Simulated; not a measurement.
# Ti: the effect of target pressure

Ti:

```
Ti
1.0
     2.95000    0.00000    0.00000
    -1.47500    2.55477    0.00000
     0.00000    0.00000    4.68000
Ti
2
Direct
  0.66667 0.33333 0.75000
  0.33333 0.66667 0.25000
```

Alike in all runs:

| Quantity | Value |
| --- | --- |
| Program | unnamed code |
| Task | relaxation of cell and atoms |
| Functional | PBEsol |
| Potentials or basis | built-in PAW |
| Cutoff | 420 eV (not typed: the program's choice for these potentials) |
| k mesh | 10 × 10 × 6 |
| Occupations | fermi-dirac, width 0.05 eV |
| Spin | no spin polarisation |

Each run relaxes the cell or the atoms first.

```tsv
target pressure	relaxed volume (Å³/atom)
0 GPa	16.73
2 GPa	16.45
5 GPa	16.08
10 GPa	15.53
20 GPa	?
30 GPa	13.90
```

What does the run with target pressure 20 GPa give?

Relaxed volume 14.62 Å³/atom.

Worked out: In Murnaghan's law V^(-B') rises as a straight line in P. The other rows fit best with B' = 3.2, V0 = 16.73 Å³/atom and B0 = 119 GPa, which gives 14.62 Å³/atom at 20 GPa, against the run's 14.62.

Caveats: the plane-wave basis is chosen anew once the cell has moved, so the energies of steps on either side of that aren't comparable; the PAW data sets come from PBE, with cores solved anew for the run's functional, which leaves a small shift of forces and pressure; the volume moved by over 15 % (some runs).

Runs at the PBE level aren't shown here.

Time and hardware: 6 timed runs behind this (PBEsol cell relaxation; inputs of 2 atoms) needed 5 to 6.5 s of wall time each (median 5.8 s), on 2 threads of Arm Neoverse V2. Launch command: `dft run input.yaml --threads 2 --pin off --max-ram 5632MiB --backend cpu --events-out ev --progress --plain --runs-dir out`. The hosts were shared, so the times are rough. The program was a development build.
